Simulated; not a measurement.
**GeSe: the cell at several levels of theory, part 1 of 2**

How does the equilibrium cell of the published phase of GeSe (Pnma) depend on the functional? It is relaxed with PBE-D3(BJ), r2SCAN+rVV10 and PBE-D4.

The runs shown are made with an electronic-structure code. PAW datasets, plane waves, zero pressure. Computed at 0 K without zero-point motion; spin polarisation is off.

**Experimental background.**

“Liquid-Phase Exfoliated GeSe Nanoflakes for Photoelectrochemical-Type Photodetectors and Photoelectrochemical Water Splitting”, 2020, pmc:8011798 quotes, for a bulk crystal of GeSe: lattice constant a 10.82 Å; lattice constant c 4.403 Å.

The results are compared with them further down.

### Step 1. Starting point

It is orthorhombic, Pnma (No. 62); a = 10.790 Å, b = 3.820 Å, c = 4.380 Å in the conventional setting, 22.57 Å³ an atom. Ge has 3 Se at 2.54–2.58 Å; Se has 3 Ge at 2.54–2.58 Å.

As a file:

Space group Pnma (No. 62). a = 10.790 Å, b = 3.820 Å, c = 4.380 Å, α = 90.00°, β = 90.00°, γ = 90.00°
```
atom  site  symmetry       x       y       z
  Ge    4c       .m.  0.1210  0.7500  0.8940
  Se    4c       .m.  0.8520  0.7500  0.4970
```

### Step 2. PBE-D3(BJ): cell and atoms

Contents of input.yaml:

```yaml
crystal:
  lattice:
    - [10.79, 0.0, 0.0]
    - [0.0, 3.82, 0.0]
    - [0.0, 0.0, 4.38]
  atoms:
    - { symbol: Ge, position: [0.121, 0.75, 0.894] }
    - { symbol: Ge, position: [0.621, 0.75, 0.606] }
    - { symbol: Ge, position: [0.379, 0.25, 0.394] }
    - { symbol: Ge, position: [0.879, 0.25, 0.106] }
    - { symbol: Se, position: [0.852, 0.75, 0.497] }
    - { symbol: Se, position: [0.352, 0.75, 0.003] }
    - { symbol: Se, position: [0.648, 0.25, 0.997] }
    - { symbol: Se, position: [0.148, 0.25, 0.503] }
kpoints:
  mp_grid: { grid: [2, 6, 6] }
hamiltonian:
  xc: pbe
  dispersion: d3bj
scf:
  occupations: { method: fermi_dirac, width: 0.02 }
relax:
  f_tol: 0.005
  cell: {}
```

Started as:

```bash
$ dft run input.yaml --threads 8 --pin off --max-ram 20275MiB --backend cpu --events-out ev --progress --plain --runs-dir out
```

Standard output:

```text
Warning: RAYON_NUM_THREADS=8 ignored (pool sized by the plan → 8); use --threads N
Engine: dft, x86_64-unknown-linux-gnu
Pseudopotentials: kind: paw
Pseudopotential: Ge, paw, valence charge 14, recommended cutoff 420 eV (normal), Ge.paw
Pseudopotential: Se, paw, valence charge 16, recommended cutoff 420 eV (normal), Se.paw
Functional definition: PBE
  parameter kappa = 0.804
  parameter beta = 0.06672455060314922
  exchange = pbe_x(kappa = kappa, mu = beta*pi^2/3)
  correlation = pbe_c(beta = beta)
Crystal: 8 atoms, lattice volume = 180.534 Å³
Basis set: ecut = 420 eV, 3547 PW (Γ), exchange–correlation on 150×54×60 points (8 copies of the dense FFT grid, shifted against one another)
Bands: 72, of which v1, the nominal top of the filled ones, is band 60 counted from 1 (59 counted from 0)
Symmetry: 8 space group operations
Space group: Pnma (ITA 62), of the structure as read, at distance tolerance 5.7e-5 Å
k-points: 32 of 72
Non-local potential: Ge, projectors of the file, l = 0: 2, l = 1: 2, l = 2: 3, l = 3: 1
Non-local potential: Se, projectors of the file, l = 0: 2, l = 1: 2, l = 2: 3, l = 3: 1
PAW form: soft (Blöchl's): semilocal exchange-correlation on the pseudo side does not see the compensation charge
PAW one-centre angular grid: Ge, 590 points (default); XC on 64 Gauss nodes
PAW one-centre angular grid: Se, 590 points (default); XC on 64 Gauss nodes
Initial density: superposition of atomic densities (neutral atoms: chi_scale 0, normalization atom), corrected by the library's trained network
Initial wavefunctions: pseudopotential atomic-orbital guess
Functional: x = pbe(κ = 0.804, μ = 0.2195149727645171), c = pbe(β = 0.06672455060314922)
SCF iter   1: F=—  HF=-39060.787616 eV  |F-HF|=—  |Δ(HF+E_count)|=         —  Δρ=1.33e-3  dr2=3.78e-3  ethr=1.77e-3  ⟨swp⟩=6.2  Hψ=7975  notcnv=0
preconditioner: auto → Resta (q_TF=auto, 2.549 Å⁻¹)  ε∞=2.7  [insulator: Δε(μ)=0.636 eV  Ē_g=18.715 eV  σ=0.020 eV  W_gap=1.00  n_scr=56 (ndim 8)  ℏωp=24.7 eV  f_vac=0.000  D(μ)=0.00/eV (n_scr^D=0)  ε∞_Penn≈2.7]
SCF iter   2: F=—  HF=-39060.785992 eV  |F-HF|=—  |Δ(HF+E_count)|=   1.62e-3  Δρ=7.00e-4  dr2=8.50e-4  ethr=3.15e-6  ⟨swp⟩=2.0  Hψ=4732  notcnv=0  defer=162
SCF iter   3: F=—  HF=-39060.786460 eV  |F-HF|=—  |Δ(HF+E_count)|=   4.68e-4  Δρ=2.00e-4  dr2=5.99e-5  ethr=7.09e-7  ⟨swp⟩=2.0  Hψ=4043  notcnv=0  defer=162
SCF iter   4: F=—  HF=-39060.786441 eV  |F-HF|=—  |Δ(HF+E_count)|=   1.89e-5  Δρ=8.13e-5  dr2=1.05e-5  ethr=4.99e-8  ⟨swp⟩=2.0  Hψ=4043  notcnv=0  defer=162
SCF iter   5: F=—  HF=-39060.786450 eV  |F-HF|=—  |Δ(HF+E_count)|=   9.30e-6  Δρ=1.62e-5  dr2=4.92e-7  ethr=8.78e-9  ⟨swp⟩=2.0  Hψ=4043  notcnv=0  defer=162
SCF iter   6: F=-39060.786451 eV  HF=-39060.786451 eV  |F-HF|=4.37e-8  |Δ(HF+E_count)|=   2.79e-7  Δρ=5.84e-6  dr2=4.78e-8  ethr=8.33e-11  ⟨swp⟩=4.0  Hψ=8192  notcnv=0
WARN: dispersion: an atom stands within reach of a switch of its C6 between two reference coordination numbers of its element: through that C6 alone, e_disp changes by 0.025 eV or more while the distances to its neighbours run over a stretch of 0.05 Å that contains this geometry (sites counted from 0 in the run's list of atoms or, in a supercell that it derives, in that cell's: here a list of 8) — site 0 (Ge): coordination number 3.429 (about 3.21 to 3.65 with every neighbour 0.05 Å farther or nearer), switch near 3.408 between the references 3.897 (weight 0.54) and 2.919 (weight 0.46), e_disp changing by some 0.03 eV; site 1 (Ge): coordination number 3.429 (about 3.21 to 3.65 with every neighbour 0.05 Å farther or nearer), switch near 3.408 between the references 3.897 (weight 0.54) and 2.919 (weight 0.46), e_disp changing by some 0.03 eV; site 2 (Ge): coordination number 3.429 (about 3.21 to 3.65 with every neighbour 0.05 Å farther or nearer), switch near 3.408 between the references 3.897 (weight 0.54) and 2.919 (weight 0.46), e_disp changing by some 0.03 eV; site 3 (Ge): coordination number 3.429 (about 3.21 to 3.65 with every neighbour 0.05 Å farther or nearer), switch near 3.408 between the references 3.897 (weight 0.54) and 2.919 (weight 0.46), e_disp changing by some 0.03 eV; some 0.14 eV in sum. This is how the published method behaves, and the energy and the forces stay consistent. Where you compare this geometry's total energy with another's, compare their components.e_disp too, and, where the geometries are yours to choose, keep both on one side of the switch, which a site's coordination number tells: a relaxation that ends in reach of it can search the other side under relax.adjacent_minimum: search, except where no move that the cell, the constraints and the symmetry allow carries the atom there
SCF 1 converged in 6 iterations: F = -39060.786451 eV  dr2 = 4.78e-8
relax step   1: F+E_penalty+E_count = -39060.78645055 eV  Δ(F+E_penalty+E_count) = +0.000e0 eV  max|allowed force component| = 2.254e-1 eV/Å  Δτ_max = 0.0000 Å  P = +3.316 GPa  Ω = 180.534 Å³  (6 SCF iters, dr2 threshold 1.00e-7 eV, accepted)
Crystal: 8 atoms, lattice volume = 204.989 Å³
Basis set: ecut = 420 eV, 4031 PW (Γ), exchange–correlation on 150×54×60 points (8 copies of the dense FFT grid, shifted against one another)
Initial density: handed on by an earlier stage of this run
Initial wavefunctions: those handed on with the density
iter 1 solved again at ethr=1.73e-4 eV; its pass at ethr=3.10e-3 eV (dr2=2.08e-1 eV) is discarded
SCF iter   1: F=—  HF=-39060.737089 eV  |F-HF|=—  |Δ(HF+E_count)|=         —  Δρ=8.43e-3  dr2=2.06e-1  ethr=1.73e-4  ⟨swp⟩=2.2  Hψ=12019  notcnv=0
preconditioner: auto → Resta (q_TF=auto, 2.495 Å⁻¹)  ε∞=4.3  [insulator: Δε(μ)=1.159 eV  Ē_g=8.966 eV  σ=0.020 eV  W_gap=1.00  n_scr=56 (ndim 8)  ℏωp=16.4 eV  f_vac=0.018  D(μ)=0.00/eV (n_scr^D=0)  ε∞_Penn≈4.3]
SCF iter   2: F=—  HF=-39060.694359 eV  |F-HF|=—  |Δ(HF+E_count)|=   4.27e-2  Δρ=3.83e-3  dr2=3.47e-2  ethr=1.72e-4  ⟨swp⟩=3.0  Hψ=3250  notcnv=0
SCF iter   3: F=—  HF=-39060.689713 eV  |F-HF|=—  |Δ(HF+E_count)|=   4.65e-3  Δρ=9.90e-4  dr2=2.36e-3  ethr=2.90e-5  ⟨swp⟩=3.9  Hψ=4996  notcnv=0
SCF iter   4: F=—  HF=-39060.689910 eV  |F-HF|=—  |Δ(HF+E_count)|=   1.97e-4  Δρ=4.10e-4  dr2=5.06e-4  ethr=1.97e-6  ⟨swp⟩=2.0  Hψ=4604  notcnv=0
SCF iter   5: F=—  HF=-39060.689975 eV  |F-HF|=—  |Δ(HF+E_count)|=   6.51e-5  Δρ=1.10e-4  dr2=3.73e-5  ethr=4.21e-7  ⟨swp⟩=2.0  Hψ=3956  notcnv=0
SCF iter   6: F=—  HF=-39060.689996 eV  |F-HF|=—  |Δ(HF+E_count)|=   2.05e-5  Δρ=5.04e-5  dr2=4.03e-6  ethr=3.11e-8  ⟨swp⟩=2.0  Hψ=4224  notcnv=0
SCF iter   7: F=-39060.689997 eV  HF=-39060.689997 eV  |F-HF|=3.91e-8  |Δ(HF+E_count)|=   9.67e-7  Δρ=1.72e-5  dr2=5.95e-7  ethr=6.67e-10  ⟨swp⟩=5.0  Hψ=8822  notcnv=0
SCF 2 converged in 7 iterations: F = -39060.689997 eV  dr2 = 5.95e-7
relax step   2: F+E_penalty+E_count = -39060.68999670 eV  Δ(F+E_penalty+E_count) = +9.645e-2 eV  max|allowed force component| = 1.428e-1 eV/Å  Δτ_max = 0.1110 Å  P = -2.496 GPa  Ω = 204.989 Å³  energy of the carried Pulay correction = -2.869e-3 eV  (7 SCF iters, dr2 threshold 8.00e-7 eV, rejected (line search))
Crystal: 8 atoms, lattice volume = 191.835 Å³
Basis set: ecut = 420 eV, 3747 PW (Γ), exchange–correlation on 150×54×60 points (8 copies of the dense FFT grid, shifted against one another)
iter 1 solved again at ethr=3.79e-5 eV; its pass at ethr=3.10e-3 eV (dr2=4.55e-2 eV) is discarded
SCF iter   1: F=—  HF=-39060.876600 eV  |F-HF|=—  |Δ(HF+E_count)|=         —  Δρ=4.36e-3  dr2=4.59e-2  ethr=3.79e-5  ⟨swp⟩=3.0  Hψ=9918  notcnv=0
preconditioner: auto → Resta (q_TF=auto, 2.523 Å⁻¹)  ε∞=4.5  [insulator: Δε(μ)=0.826 eV  Ē_g=9.110 eV  σ=0.020 eV  W_gap=1.00  n_scr=56 (ndim 8)  ℏωp=17.0 eV  f_vac=0.002  D(μ)=0.00/eV (n_scr^D=0)  ε∞_Penn≈4.5]
SCF iter   2: F=—  HF=-39060.867009 eV  |F-HF|=—  |Δ(HF+E_count)|=   9.59e-3  Δρ=1.99e-3  dr2=7.49e-3  ethr=3.79e-5  ⟨swp⟩=3.0  Hψ=3142  notcnv=0
SCF iter   3: F=—  HF=-39060.865697 eV  |F-HF|=—  |Δ(HF+E_count)|=   1.31e-3  Δρ=5.54e-4  dr2=5.96e-4  ethr=6.24e-6  ⟨swp⟩=2.1  Hψ=4611  notcnv=0
SCF iter   4: F=—  HF=-39060.865540 eV  |F-HF|=—  |Δ(HF+E_count)|=   1.58e-4  Δρ=2.67e-4  dr2=1.47e-4  ethr=4.96e-7  ⟨swp⟩=2.0  Hψ=4224  notcnv=0
SCF iter   5: F=—  HF=-39060.865569 eV  |F-HF|=—  |Δ(HF+E_count)|=   2.93e-5  Δρ=4.80e-5  dr2=5.64e-6  ethr=1.22e-7  ⟨swp⟩=2.2  Hψ=4157  notcnv=0
SCF iter   6: F=—  HF=-39060.865506 eV  |F-HF|=—  |Δ(HF+E_count)|=   6.32e-5  Δρ=2.76e-5  dr2=9.88e-7  ethr=4.70e-9  ⟨swp⟩=2.0  Hψ=4224  notcnv=0
SCF iter   7: F=—  HF=-39060.865505 eV  |F-HF|=—  |Δ(HF+E_count)|=   1.24e-6  Δρ=8.65e-6  dr2=1.21e-7  ethr=8.23e-10  ⟨swp⟩=2.0  Hψ=4208  notcnv=0
SCF iter   8: F=—  HF=-39060.865505 eV  |F-HF|=—  |Δ(HF+E_count)|=   4.58e-8  Δρ=2.35e-6  dr2=8.29e-9  ethr=1.01e-10  ⟨swp⟩=2.0  Hψ=4224  notcnv=0
SCF iter   9: F=—  HF=-39060.865505 eV  |F-HF|=—  |Δ(HF+E_count)|=  1.82e-10  Δρ=6.49e-7  dr2=7.08e-10  ethr=6.91e-12  ⟨swp⟩=2.0  Hψ=4224  notcnv=0
SCF iter  10: F=-39060.865505 eV  HF=-39060.865505 eV  |F-HF|=2.91e-11  |Δ(HF+E_count)|=  1.16e-10  Δρ=1.25e-7  dr2=3.29e-11  ethr=1.00e-12  ⟨swp⟩=5.0  Hψ=9632  notcnv=0
SCF 3 converged in 10 iterations: F = -39060.865505 eV  dr2 = 3.29e-11
relax step   3: F+E_penalty+E_count = -39060.86550480 eV  Δ(F+E_penalty+E_count) = -7.905e-2 eV  max|allowed force component| = 1.080e-1 eV/Å  Δτ_max = 0.0560 Å  P = -0.463 GPa  Ω = 191.835 Å³  energy of the carried Pulay correction = -1.372e-3 eV  (10 SCF iters, accepted)
[... 10 lines left out ...]
relax step   4: F+E_penalty+E_count = -39060.87409053 eV  Δ(F+E_penalty+E_count) = -8.586e-3 eV  max|allowed force component| = 6.546e-2 eV/Å  Δτ_max = 0.0262 Å  P = -0.848 GPa  Ω = 190.887 Å³  energy of the carried Pulay correction = -1.261e-3 eV  (5 SCF iters, dr2 threshold 8.00e-7 eV, accepted)
[... 12 lines left out ...]
relax step   5: F+E_penalty+E_count = -39060.88013275 eV  Δ(F+E_penalty+E_count) = -6.042e-3 eV  max|allowed force component| = 3.570e-2 eV/Å  Δτ_max = 0.0253 Å  P = -0.087 GPa  Ω = 188.940 Å³  energy of the carried Pulay correction = -1.029e-3 eV  (6 SCF iters, dr2 threshold 8.00e-7 eV, accepted)
[... 12 lines left out ...]
relax step   6: F+E_penalty+E_count = -39060.88200855 eV  Δ(F+E_penalty+E_count) = -1.876e-3 eV  max|allowed force component| = 1.548e-2 eV/Å  Δτ_max = 0.0342 Å  P = -0.003 GPa  Ω = 188.669 Å³  energy of the carried Pulay correction = -9.965e-4 eV  (7 SCF iters, dr2 threshold 7.97e-8 eV, accepted)
[... 11 lines left out ...]
relax step   7: F+E_penalty+E_count = -39060.88237790 eV  Δ(F+E_penalty+E_count) = -3.693e-4 eV  max|allowed force component| = 8.559e-3 eV/Å  Δτ_max = 0.0105 Å  P = +0.052 GPa  Ω = 188.588 Å³  energy of the carried Pulay correction = -9.868e-4 eV  (6 SCF iters, dr2 threshold 1.50e-8 eV, accepted)
[... 11 lines left out ...]
relax step   8: F+E_penalty+E_count = -39060.88244147 eV  Δ(F+E_penalty+E_count) = -6.357e-5 eV  max|allowed force component| = 2.234e-3 eV/Å  Δτ_max = 0.0036 Å  P = -0.009 GPa  Ω = 188.691 Å³  energy of the carried Pulay correction = -9.991e-4 eV  (6 SCF iters, dr2 threshold 1.15e-8 eV, accepted)
Initial wavefunctions: pseudopotential atomic-orbital guess (no wavefunctions were taken with the density)
iter 1 solved again at ethr=1.38e-7 eV; its pass at ethr=3.10e-3 eV (dr2=1.66e-4 eV) is discarded
SCF iter   1: F=—  HF=-39060.853157 eV  |F-HF|=—  |Δ(HF+E_count)|=         —  Δρ=1.11e-3  dr2=5.83e-5  ethr=1.38e-7  ⟨swp⟩=3.1  Hψ=14405  notcnv=0
preconditioner: auto → Resta (q_TF=auto, 2.530 Å⁻¹)  ε∞=4.5  [insulator: Δε(μ)=0.718 eV  Ē_g=9.141 eV  σ=0.020 eV  W_gap=1.00  n_scr=56 (ndim 8)  ℏωp=17.1 eV  f_vac=0.001  D(μ)=0.00/eV (n_scr^D=0)  ε∞_Penn≈4.5]
SCF iter   2: F=—  HF=-39060.875842 eV  |F-HF|=—  |Δ(HF+E_count)|=   2.27e-2  Δρ=5.61e-4  dr2=1.31e-5  ethr=4.86e-8  ⟨swp⟩=2.0  Hψ=2944  notcnv=0
SCF iter   3: F=—  HF=-39060.883293 eV  |F-HF|=—  |Δ(HF+E_count)|=   7.45e-3  Δρ=7.49e-5  dr2=6.79e-7  ethr=1.09e-8  ⟨swp⟩=2.0  Hψ=2944  notcnv=0
SCF iter   4: F=—  HF=-39060.883421 eV  |F-HF|=—  |Δ(HF+E_count)|=   1.28e-4  Δρ=1.30e-5  dr2=8.69e-8  ethr=5.66e-10  ⟨swp⟩=2.0  Hψ=4224  notcnv=0
SCF iter   5: F=—  HF=-39060.883424 eV  |F-HF|=—  |Δ(HF+E_count)|=   3.14e-6  Δρ=4.14e-6  dr2=2.57e-8  ethr=7.24e-11  ⟨swp⟩=2.0  Hψ=4224  notcnv=0
SCF iter   6: F=—  HF=-39060.883425 eV  |F-HF|=—  |Δ(HF+E_count)|=   2.24e-7  Δρ=1.35e-6  dr2=4.72e-9  ethr=2.14e-11  ⟨swp⟩=2.0  Hψ=2944  notcnv=0
SCF iter   7: F=—  HF=-39060.883425 eV  |F-HF|=—  |Δ(HF+E_count)|=   4.69e-9  Δρ=6.12e-7  dr2=1.15e-9  ethr=3.93e-12  ⟨swp⟩=2.0  Hψ=3583  notcnv=0
SCF iter   8: F=-39060.883425 eV  HF=-39060.883425 eV  |F-HF|=3.64e-11  |Δ(HF+E_count)|=  7.42e-10  Δρ=5.75e-8  dr2=5.57e-12  ethr=1.00e-12  ⟨swp⟩=2.6  Hψ=7515  notcnv=0
WARN: dispersion: an atom stands within reach of a switch of its C6 between two reference coordination numbers of its element: through that C6 alone, e_disp changes by 0.025 eV or more while the distances to its neighbours run over a stretch of 0.05 Å that contains this geometry (sites counted from 0 in the run's list of atoms or, in a supercell that it derives, in that cell's: here a list of 8) — site 0 (Ge): coordination number 3.226 (about 3.02 to 3.43 with every neighbour 0.05 Å farther or nearer), switch near 3.408 between the references 2.919 (weight 0.80) and 3.897 (weight 0.19), e_disp changing by some 0.03 eV; site 1 (Ge): coordination number 3.226 (about 3.02 to 3.43 with every neighbour 0.05 Å farther or nearer), switch near 3.408 between the references 2.919 (weight 0.80) and 3.897 (weight 0.19), e_disp changing by some 0.03 eV; site 2 (Ge): coordination number 3.226 (about 3.02 to 3.43 with every neighbour 0.05 Å farther or nearer), switch near 3.408 between the references 2.919 (weight 0.80) and 3.897 (weight 0.19), e_disp changing by some 0.03 eV; site 3 (Ge): coordination number 3.226 (about 3.02 to 3.43 with every neighbour 0.05 Å farther or nearer), switch near 3.408 between the references 2.919 (weight 0.80) and 3.897 (weight 0.19), e_disp changing by some 0.03 eV; some 0.12 eV in sum. This is how the published method behaves, and the energy and the forces stay consistent. Where you compare this geometry's total energy with another's, compare their components.e_disp too, and, where the geometries are yours to choose, keep both on one side of the switch, which a site's coordination number tells: a relaxation that ends in reach of it can search the other side under relax.adjacent_minimum: search, except where no move that the cell, the constraints and the symmetry allow carries the atom there
SCF 9 converged in 8 iterations: F = -39060.883425 eV  dr2 = 5.57e-12
relax step   9: F+E_penalty+E_count = -39060.88342456 eV  Δ(F+E_penalty+E_count) = -9.831e-4 eV  max|allowed force component| = 2.295e-3 eV/Å  Δτ_max = 0.0000 Å  P = -0.009 GPa  Ω = 188.691 Å³  stress off target by 2.52e-2 GPa  SCF on the basis re-selected at this cell (its energy is not comparable with the rows above)  (8 SCF iters)
basis re-selected at this cell: Δ(F+E_penalty+E_count) = -9.831e-4 eV, ΔP = +0.000 GPa vs the last step (what re-selecting the basis moved, of the pressure what is left beyond the Pulay correction that the steps carried, after the strain that the cell walked since its last selection, with what the two solves' SCF thresholds leave and, on support functions, any second-order correction that the steps lacked; it is no measure of the basis error at this ecutwfc). This SCF's stress stands 2.52e-2 GPa from its target on what of the cell is left free (relax.cell.stress_tol is 5.00e-2 GPa) and its largest allowed force component is 2.29e-3 eV/Å (relax.f_tol is 5.00e-3 eV/Å): within both
dispersion: the relaxed geometry stands within reach of a switch of an atom's C6, across which e_disp changes (each atom's share, over what another start of this relaxation can change, counted as every distance, since the cell relaxes too: site 0 (Ge), some 0.03 eV, crossed with nearer neighbours; site 1 (Ge), some 0.03 eV, crossed with nearer neighbours; site 2 (Ge), some 0.03 eV, crossed with nearer neighbours; site 3 (Ge), some 0.03 eV, crossed with nearer neighbours; some 0.12 eV in sum): a start on the other side of the switch can end at another minimum, lower or higher, and the walk did not compare the two: the search finds no start: the shortest move that carries the atoms past their switches is longer than one may be, or their switch too gentle for it, or the run's symmetry leaves no such move, or it raises the dispersion energy and nothing straight past it gives that back (hamiltonian.dispersion, Limitations)
SCF converged after 8 iterations
Free energy (F): -39060.883425 eV
Harris-Foulkes:  -39060.883425 eV  (|F-HF|=3.64e-11)
Internal energy: -39060.883425 eV  (E = F + TS)
E sigma→0 (E₀):  -39060.883425 eV
Fermi energy:    8.638593 eV
--- Per-component energies (eV) ---
  E_band       = -2117.521532
  E_kinetic    = 910.046659
  E_local      = -18978.829474  (includes V_loc(G=0)·N_el)
  E_nonlocal   = -725.928909
  E_hartree    = 8832.580582
  E_xc         = -717.394494
  E_vxc        = -647.904415  (∫ρ·V_xc dr)
  E_paw        = -15705.194263  (= ΣΔE_a)
  E_vpaw       = -340.065384  (= ΣTr[D̂ρ^β])
  E_aug_tail   = -0.001242  (compensation charges beyond the density's cutoff)
  E_ewald      = -12673.301506
  E_disp       = -2.860778  (pairwise vdW)
  E_smearing   = -0.000000  (= −TS)
  E_closure    = -0.000000  (closes the sum)
  Σ components = -39060.883425   (vs F -39060.883425, Δ=0.00e0)
--- Forces (eV/Å), atoms counted from 1 ---
  atom   1  Ge    -0.00120147     0.00000000    -0.00194638
  atom   2  Ge    -0.00120147     0.00000000     0.00194638
  atom   3  Ge     0.00120147     0.00000000    -0.00194638
  atom   4  Ge     0.00120147     0.00000000     0.00194638
  atom   5  Se     0.00083237     0.00000000    -0.00229460
  atom   6  Se     0.00083237     0.00000000     0.00229460
  atom   7  Se    -0.00083237     0.00000000    -0.00229460
  atom   8  Se    -0.00083237     0.00000000     0.00229460
  max |Σ_I F_I| component: 2.17e-19 eV/Å
--- Stress (GPa, compression-positive) ---
        0.009530       0.000000       0.000000
        0.000000      -0.010791      -0.000000
        0.000000      -0.000000      -0.025167
  P = ⅓ Tr σ = -0.0088 GPa (-0.088 kbar)
--- Relaxed structure (8 steps of the walk, 7 accepted, 1 SCFs on fresh bases) ---
  F+E_penalty+E_count = -39060.88342456 eV   max|allowed force component| = 2.295e-3 eV/Å   (the final SCF, on the basis selected at the relaxed cell)
  cell:  # Å, volume = 188.6908 Å³
    - [11.003114100611592, 8.08906666487021e-33, 1.838423778489632e-33]
    - [3.905152746719743e-33, 3.8828187362488964, 2.082751832090571e-33]
    - [7.462739712497302e-34, 2.3880767079991365e-33, 4.416599406323687]
  atoms:
    - { symbol: Ge, position: [0.12449773562878655, 0.7499999999999999, 0.8882318180883912] }
    - { symbol: Ge, position: [0.6244977356287865, 0.7499999999999999, 0.6117681819116086] }
    - { symbol: Ge, position: [0.3755022643712134, 0.24999999999999997, 0.38823181808839147] }
    - { symbol: Ge, position: [0.8755022643712131, 0.24999999999999997, 0.11176818191160856] }
    - { symbol: Se, position: [0.8546979233120796, 0.7499999999999999, 0.5007117820960125] }
    - { symbol: Se, position: [0.3546979233120797, 0.7499999999999999, -0.0007117820960125825] }
    - { symbol: Se, position: [0.6453020766879203, 0.24999999999999997, 1.0007117820960123] }
    - { symbol: Se, position: [0.14530207668792028, 0.24999999999999997, 0.4992882179039873] }
```

Run time: 45 s. Hardware: 8 threads of Intel Xeon at 2.70GHz, shared host; peak memory 1.1 GiB.

The path of the relaxation:

```tsv
step	energy change (meV/atom)	largest force (eV/Å)	pressure (GPa)	volume (Å³/atom)
1	0.0	0.2254	3.32	22.567
2*	12.1	0.1428	-2.50	25.624
3	-9.9	0.1080	-0.46	23.979
4	-11.0	0.0655	-0.85	23.861
5	-11.7	0.0357	-0.09	23.618
6	-11.9	0.0155	0.00	23.584
7	-12.0	0.0086	0.05	23.574
8	-12.0	0.0022	-0.01	23.586
9	-12.1	0.0023	-0.01	23.586
```

A star marks a trial step that the optimiser took back.

Step 9 solves the same cell on a plane-wave basis chosen anew, so the energy can jump there without a move.

The table lists every geometry solved, with passes on a fresh basis, whose energies don't compare exactly with the rows above.

```
                       before   after   change
                a (Å)  10.790  11.003  +1.98 %
                b (Å)   3.820   3.883  +1.64 %
                c (Å)   4.380   4.417  +0.84 %
     volume (Å³/atom)  22.567  23.586  +4.52 %
shortest distance (Å)   2.538   2.580  +1.66 %
          space group    Pnma    Pnma     same
```

(Continued in part 2 of 2.)
